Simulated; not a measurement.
# CaSi3Ir (I4mm): equation of state with a fit in Python

A script is to give an equation of state with a fit; the system is CaSi3Ir (I4mm).

Program: an electronic-structure code, driven from Python. Level of theory: DFT PBEsol, plane waves, PAW. These are calculated values, not measurements.

**1. The system**

The structure is tetragonal, space group I4mm (No. 107). Conventional cell: a = 4.189 Å, b = 4.189 Å, c = 9.887 Å, α = 90.00°, β = 90.00°, γ = 90.00°. Ca (site symmetry 4mm) is surrounded by 12 Si at 3.10 to 3.31 Å and 5 Ir at 3.30 to 3.49 Å. Around Si (site symmetry 4mm) lie 1 Ir at 2.35 Å and 4 Si at 2.57 Å and 4 Ca at 3.10 Å. Around Ir (site symmetry 4mm) lie 5 Si at 2.35 to 2.37 Å.

The script holds or builds the structure itself.

**2. Script**

Contents of eos.py:

```python
"""Bulk modulus of CaSi3Ir from an E(V) curve."""

import dft
import numpy as np

VECTORS = np.array([
    [-2.094503, 2.094503, 4.943282],
    [2.094503, -2.094503, 4.943282],
    [2.094503, 2.094503, -4.943282],
])
SITES = [
    ("Ca", (0.999975, 0.999975, 0.0)),
    ("Si", (0.408952, 0.408952, 0.0)),
    ("Si", (0.259043, 0.759043, 0.5)),
    ("Si", (0.759043, 0.259043, 0.5)),
    ("Ir", (0.647118, 0.647118, 0.0)),
]


def build(cell):
    crystal = dft.Crystal(lattice=dft.Lattice.of(cell))
    for symbol, position in SITES:
        crystal = crystal.atom(symbol, position)
    return crystal

# scale the volume, keep shape and fractions
volumes, energies, pressures = [], [], []
for scale in np.linspace(0.95, 1.07, 5):
    cell = VECTORS * scale ** (1 / 3)
    model = (
        build(cell).calculation()
        .functional("PBEsol")
        .basis(16 * dft.Ha)
        .occupations("gaussian")
        .kpoints(9, 9, 9)
        .stress()
    )
    data = model.run(threads=1, backend="cpu").report
    volumes.append(abs(np.linalg.det(cell)) / len(SITES))
    energies.append(data["free_energy_ev"] / len(SITES))
    pressures.append(np.trace(data["stress_gpa"]) / 3)
    print(f"V = {volumes[-1]:8.4f} A^3/atom  F = {energies[-1]:.5f} eV/atom  P = {pressures[-1]:8.3f} GPa")

# third-order Birch-Murnaghan: a cubic in V^(-2/3)
x = np.array(volumes) ** (-2 / 3)
poly = np.polynomial.Polynomial.fit(x, energies, 3).convert()
roots = poly.deriv().roots()
x0 = min((r.real for r in roots if abs(r.imag) < 1e-9 and poly.deriv(2)(r.real) > 0), key=lambda r: abs(r - x.mean()))
v0 = x0 ** -1.5
b0 = 4 / 9 * poly.deriv(2)(x0) * v0 ** (-7 / 3) * 160.21766
b1 = 4 + 2 / 3 * x0 * poly.deriv(3)(x0) / poly.deriv(2)(x0)
print(f"V0 = {v0:.4f} A^3/atom, B0 = {b0:.1f} GPa, dB/dP = {b1:.2f}")
```

**3. The input behind the calls**

The package turns the script's settings into the engine's input (first run):

```yaml
crystal:
  lattice:
    - [-2.058996089726287, 2.058996089726287, 4.859481370241216]
    - [2.058996089726287, -2.058996089726287, 4.859481370241216]
    - [2.058996089726287, 2.058996089726287, -4.859481370241216]
  atoms:
    - { symbol: Ca, position: [0.999975, 0.999975, 0.0] }
    - { symbol: Si, position: [0.408952, 0.408952, 0.0] }
    - { symbol: Si, position: [0.259043, 0.759043, 0.5] }
    - { symbol: Si, position: [0.759043, 0.259043, 0.5] }
    - { symbol: Ir, position: [0.647118, 0.647118, 0.0] }
basis:
  ecutwfc: 435.382179935808
kpoints:
  mp_grid:
    grid: [9, 9, 9]
hamiltonian:
  xc: pbesol
scf:
  occupations:
    method: gaussian
output:
  stress: true
```

**4. Launch**

Launch:

```
$ python eos.py
```

The log of the run:

```text
V =  16.4813 A^3/atom  F = -3092.12503 eV/atom  P =    5.136 GPa
V =  17.0017 A^3/atom  F = -3092.13442 eV/atom  P =    0.759 GPa
V =  17.5222 A^3/atom  F = -3092.13068 eV/atom  P =   -2.958 GPa
V =  18.0427 A^3/atom  F = -3092.11581 eV/atom  P =   -6.110 GPa
V =  18.5631 A^3/atom  F = -3092.09151 eV/atom  P =   -8.776 GPa
V0 = 17.1011 A^3/atom, B0 = 128.3 GPa, dB/dP = 4.43
```

It took 94 s on 1 thread of Arm Neoverse V1, shared host; peak memory 0.51 GiB.

**5. What changed from run to run**

The engine's inputs for some of the other runs:

Run 2, against run 1:

```diff
@@ -3,3 +3,3 @@
-    - [-2.058996089726287, 2.058996089726287, 4.859481370241216]
-    - [2.058996089726287, -2.058996089726287, 4.859481370241216]
-    - [2.058996089726287, 2.058996089726287, -4.859481370241216]
+    - [-2.0804455093255436, 2.0804455093255436, 4.910104611084248]
+    - [2.0804455093255436, -2.0804455093255436, 4.910104611084248]
+    - [2.0804455093255436, 2.0804455093255436, -4.910104611084248]
```

Run 3, against run 1:

```diff
@@ -3,3 +3,3 @@
-    - [-2.058996089726287, 2.058996089726287, 4.859481370241216]
-    - [2.058996089726287, -2.058996089726287, 4.859481370241216]
-    - [2.058996089726287, 2.058996089726287, -4.859481370241216]
+    - [-2.1014615328457564, 2.1014615328457564, 4.959704984432506]
+    - [2.1014615328457564, -2.1014615328457564, 4.959704984432506]
+    - [2.1014615328457564, 2.1014615328457564, -4.959704984432506]
```

Run 5, against run 1:

```diff
@@ -3,3 +3,3 @@
-    - [-2.058996089726287, 2.058996089726287, 4.859481370241216]
-    - [2.058996089726287, -2.058996089726287, 4.859481370241216]
-    - [2.058996089726287, 2.058996089726287, -4.859481370241216]
+    - [-2.1422767739739426, 2.1422767739739426, 5.056033921079825]
+    - [2.1422767739739426, -2.1422767739739426, 5.056033921079825]
+    - [2.1422767739739426, 2.1422767739739426, -5.056033921079825]
```

**6. The runs side by side**

The 5 runs, in the order started:

| run | volume (Å³/atom) | energy from run 2 (meV/atom) | pressure (GPa) | SCF cycles | CPU time (s) |
| --- | --- | --- | --- | --- | --- |
| 1 | 16.481 | 9.38 | 5.14 | 7 | 19 |
| 2 | 17.002 | 0.00 | 0.76 | 7 | 18 |
| 3 | 17.522 | 3.74 | -2.96 | 7 | 17 |
| 4 | 18.043 | 18.61 | -6.11 | 7 | 19 |
| 5 | 18.563 | 42.91 | -8.78 | 8 | 19 |

Energies are free energies F = E - TS of the smeared occupations. 

**7. What came out**

| quantity | value |
| --- | --- |
| runs compared | 5 |
| range of energy | 42.91 meV/atom |
| lowest point, volume (Å³/atom) | 17.002 |
| equilibrium volume (fit) | 17.10 Å³/atom |
| bulk modulus (fit) | 128 GPa |

**Reading.** A third-order Birch-Murnaghan fit through the 5 points has its minimum at 17.10 Å³ an atom, 1.4 % below the typed cell, with a bulk modulus of 128 GPa and dB/dP = 4.4. From that minimum the energy rises by 9.6 meV an atom on the compressed side and 43.1 meV on the expanded side. Caveats:
- Shape and fractional positions are held along the curve, so the bulk modulus is an upper value where they are free to relax.
- Pressure is positive in compression.
- Spin-orbit coupling, which matters for elements this heavy, is left out.
- This cell is a computed structure, which may not be the phase found in nature.
